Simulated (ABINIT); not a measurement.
Runs of ABINIT 10.8.3 (patched build) on BN. The structure is cubic, space group F-43m (No. 216). Conventional cell: a = 3.626 Å, b = 3.626 Å, c = 3.626 Å, α = 90.00°, β = 90.00°, γ = 90.00°. N (site symmetry -43m) has 4 B at 1.57 Å as nearest neighbours. B (site symmetry -43m) is surrounded by 4 N at 1.57 Å. The cell is a database's computed one.

```tsv
task	level	potentials or basis	k mesh	smearing	most SCF steps	thinning of the exchange mesh (fockdownsampling)	dielectric constant that sets the share	stop of the response cycle (tolvrs)	acoustic sum rule (asr)	gap on the mesh (eV)	pressure (GPa)
single point	PBE	PseudoDojo NC SR PBE v0.4.1 standard	8 × 8 × 8	fixed	-	-	-	-	-	4.52	-2.0
single point	PBE-EpsX	SPMS NC PBE v1.0	8 × 8 × 8	fermi-dirac 0.05 eV	60	2 × 2 × 2	4.5527	-	-	(a)	-
single point	PBE	PseudoDojo NC SR PBE v0.4.1 standard	10 × 10 × 10	fermi-dirac 0.05 eV	-	-	-	-	-	4.52	-2.0
single point	PBE0	PseudoDojo NC SR PBE v0.4.1 standard	8 × 8 × 8	fixed	60	-	-	-	-	6.58	-10.7
dielectric tensor	PBE	PseudoDojo NC SR PBE v0.4.1 standard	6 × 6 × 6, with 4 shifts	fixed	-	-	-	1e-08	1	-	-2.0
```

Alike in all rows: no spin polarisation; cell as given; cutoff (eV) 952.

Question: Fill in the values left out.

Answer: (a) 6.38.

Caveats: the potentials were made for another functional, which shifts forces and pressure (some runs).

A k mesh can miss the band edges.

Run times: 5 timed runs behind this (inputs of 2 atoms) took 1.2 s to 11 min of wall time each (median 38 s), on 4 to 8 MPI ranks of AMD EPYC 9R45 (Zen 5) or Arm Neoverse V1. Among them: PBE single point (2 runs), 1.2 to 3.3 s each on 4 to 8 MPI ranks; PBE-EpsX single point, 5.7 min on 4 MPI ranks; PBE0 single point, 11 min on 8 MPI ranks. This isn't a like-for-like benchmark. The hosts were shared, so the times are rough.
